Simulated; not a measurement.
## V on a B site in BN

Method: DFT PBE+D3(BJ), scalar-relativistic, plane waves, PAW. Settings: 420 eV cutoff, 2×2×2 k-mesh, shifted by half a step, Gaussian smearing of 0.01 eV, collinear spin.

Host crystal, relaxed:

```yaml
crystal:
  lattice:
    - [1.25306, 0.72345, 3.29488]
    - [-1.25306, 0.72345, 3.29488]
    - [0.00000, -1.44691, 3.29488]
  atoms:
    - { symbol: B, position: [0.99970, 0.99970, 0.99970] }
    - { symbol: N, position: [0.33274, 0.33274, 0.33274] }
```

Supercell of 32 atoms, rows in host cell vectors: -1 3 -1; -1 -1 3; 3 -1 -1. Atoms relax at the host's cell from a start displaced at random by 0.05 Å near the defect, so other minima may exist. The cell is small, so energies carry finite-size errors of tenths of an eV. The host's Kohn–Sham gap is 4.16 eV. Atoms are taken from and returned to the elements' standard states. Charged cells are corrected for image charges with the computed static dielectric tensor (mean 5.4) and aligned with the host's potential at far atoms (alignment terms reach 0.62 eV; the program doubts the alignment in some charges, where it is up to 0.62 eV). No band-filling term is added, and the Fermi level counts from the host's valence band top.

Defect: V on a B site at (0.000, 0.000, 0.000) of the host cell.

(1) What is the formation energy of the neutral defect?

(2) Does the neutral defect carry a moment, and how do its surroundings relax?

(3) Charges +1, 0, -1 were computed. Which is stable where in the gap?

Results:

(1) 4.31 eV.

(2) It changes the cell's moment by 2.00 μB. The nearest neighbours before are 3 N at 1.45 Å; after relaxation the atoms near the site are 3 N at 1.88 Å, 3 N at 2.40 Å; the largest move is 1.34 Å.

(3) Among the charges computed the stable one is +1 at the valence band top, changing to 0 at 1.63 eV, changing to -1 at 3.59 eV. Without the alignment that the program doubts, the level (0/-1) would lie at 4.21 eV, outside the gap, so these runs don't decide whether the defect changes charge there. Levels between neighbouring charges: (+1/0) 1.63 eV, (0/-1) 3.59 eV.

Wall times, where recorded: PBE+D3(BJ) single point (32 atoms), 1.3 s on 4 threads of Intel Xeon Platinum 8259CL (Skylake/Cascade Lake); PBE+D3(BJ) cell relaxation, 6.8 s on one thread (processor not recorded); PBE+D3(BJ) relaxation (3 runs, 32 atoms), 47 s to 2.2 min each on 4 threads of Intel Xeon Platinum 8259CL (Skylake/Cascade Lake). Launch command of the longest: `dft run input.yaml --threads 4 --pin off --max-ram 10240MiB --backend cpu --events-out ev --progress --plain --runs-dir out`. Each time covers all that its run computed. Some machines were shared, and the program was a development build.
